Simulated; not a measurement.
# CdS with Sb replacing S — gradients around a point defect

Defect: Sb replacing S, cell charge -1, 32 atoms; a supercell of CdS (wurtzite type, P6_3mc) built from a COD entry, with all atoms left at the host's positions.

```cif
data_Cd16SbS15
_symmetry_space_group_name_H-M 'P3m1'
_symmetry_Int_Tables_number 156
_cell_length_a 8.3000
_cell_length_b 8.3000
_cell_length_c 13.4740
_cell_angle_alpha 90.000
_cell_angle_beta 90.000
_cell_angle_gamma 120.000
loop_
_atom_site_label
_atom_site_type_symbol
_atom_site_symmetry_multiplicity
_atom_site_Wyckoff_symbol
_atom_site_fract_x
_atom_site_fract_y
_atom_site_fract_z
Cd1 Cd 1 a 0.0000 0.0000 0.0000
Cd2 Cd 1 a 0.0000 0.0000 0.5000
Cd3 Cd 3 d 0.0000 0.5000 0.0000
Cd4 Cd 3 d 0.0000 0.5000 0.5000
Cd9 Cd 3 d 0.1667 0.8333 0.2500
Cd10 Cd 3 d 0.1667 0.8333 0.7500
Cd15 Cd 1 c 0.6667 0.3333 0.2500
Cd16 Cd 1 c 0.6667 0.3333 0.7500
Sb Sb 1 a 0.0000 0.0000 0.1875
S18 S 1 a 0.0000 0.0000 0.6875
S19 S 3 d 0.0000 0.5000 0.1875
S20 S 3 d 0.0000 0.5000 0.6875
S25 S 3 d 0.1667 0.8333 0.4375
S26 S 3 d 0.1667 0.8333 0.9375
S31 S 1 c 0.6667 0.3333 0.4375
S32 S 1 c 0.6667 0.3333 0.9375
```

One atom of each set is listed.

The numbers come from a DFT calculation (PBE, plane waves and PAW, scalar-relativistic, 420 eV cutoff, Γ-centred 3×3×2 k-points, Fermi–Dirac smearing 0.01 eV, cell charge -1).

Conventions: |V_zz| ≥ |V_yy| ≥ |V_xx|, η = (V_xx − V_yy)/V_zz, C_Q = eQV_zz/h.

Moments used: Q(121Sb) = -543.0 mb; Q(33S) = -69.40 mb. A dash for C_Q marks nuclei without such a moment.

The last gradient column comes from a run on the pure host: its own cell of 4 atoms at the same lattice, PBE, 9×9×5 k-points, atoms as given. Small differences can come from the two k-meshes.

**Question.** What gradients do the nuclei at and around the defect feel?

**Answer.** The run is not spin-polarised.

| site | atoms alike | distance (Å) | to the next image (Å) | V_zz (10²¹ V/m²) | η | C_Q (MHz) | V_zz (η) in the pure host |
| --- | --- | --- | --- | --- | --- | --- | --- |
| Sb | 1 | 0.00 | 8.30 | 3.88 | 0.00 | -50.9 | S 0.11 (0.00) |
| Cd1 | 1 | 2.53 | 8.68 | -8.87 | 0.00 | – | -0.38 (0.00) |
| Cd9 | 3 | 2.54 | 6.39 | -8.29 | 0.19 | – | -0.38 (0.00) |
| S25 | 3 | 4.13 | 7.18 | -1.66 | 0.06 | 2.79 | 0.11 (0.00) |
| S26 | 3 | 4.13 | 7.18 | -1.58 | 0.32 | 2.66 | 0.11 (0.00) |
| S19 | 3 | 4.15 | 4.15 | -3.43 | 0.32 | 5.75 | 0.11 (0.00) |
| Cd16 | 1 | 7.60 | 7.60 | -0.73 | 0.00 | – | -0.38 (0.00) |
| S20 | 3 | 7.91 | 7.91 | -0.35 | 0.43 | 0.591 | 0.11 (0.00) |

The nearest sites are listed, then the nearest (where missing) and the farthest of each element: 8 of 16 sites, with |V_zz| up to 1.50 on the others.

Against the pure host, among the host's own atoms, the gradient tensor moves most on Cd1 at 2.53 Å, by 8.49 along its most changed direction (V_zz from -0.38 to -8.87); on S20, the farthest listed (7.91 Å), it moves by 0.46. On Cd9, S26 and S19 the largest value lies along another axis than in the host, so the two V_zz can't be compared directly. On S25 and S20 the defect's part outweighs the host's, and V_zz turns sign along the same axis.

The impurity has 4 Cd at 2.53–2.54 Å.

The defect repeats with the cell of 32 atoms, so it feels its images. S19, Cd16 and S20 lie about as near to a second image as to the first, so V_zz and η there (zeros too) aren't those beside a lone defect. The gap on the mesh is only 0.13 eV, so the electronic state itself may be unsound. A uniform background compensates the cell's charge. Without spin–orbit coupling (the program notes it for Cd and Sb) the gradients can shift by some per cent, and by up to a factor of two as the program warns. With a gap of 0.1 eV on this mesh, small gradients can still move by 0.1 × 10²¹ V/m² or more as the k-mesh gets denser. The neighbours have not yet relaxed around the defect (largest force 1.2 eV/Å), and relaxing can change the values around it severalfold.

Of two timed runs behind this (inputs of 4 to 32 atoms), the shorter took 26 s of wall time and the longer 28 s, on 1 to 4 threads of Arm Neoverse N1 or Intel Xeon 6975P-C (Granite Rapids). Launch command of the longer: `dft run input.yaml --threads 4 --pin off --max-ram 8192MiB --backend cpu --events-out ev --progress --plain --runs-dir out`. The machines were shared, and the program was a development build.
